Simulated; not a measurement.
The calculation used DFT PBE, scalar-relativistic, plane waves, PAW. Settings: cutoff 420 eV, Γ-centred meshes no coarser than 0.19 Å⁻¹ for metals and 0.3 Å⁻¹ for insulators (2π included), Gaussian smearing.

These are static lattice energies at zero pressure. The comparison covers the computed candidates alone. For metals, differences of a few meV/atom aren't resolved. Spin–orbit coupling is left out. No run is spin-polarised.

3 distinct structures were compared, and only named types are asked about.

Question: Which is lower for PW, the MnP (W on Mn sites) or the caesium chloride structure, and by how much?

Answer: The MnP (W on Mn sites) structure, by 272 meV/atom. It takes 14.7 Å³/atom against 13.7.

Cost: 7 of the runs behind this (PBE cell relaxation) took 8.5 s to 2.5 min of wall time each (median 28 s), on 1 to 2 threads of Arm Neoverse V1 (where recorded). Some shared hosts; development build.
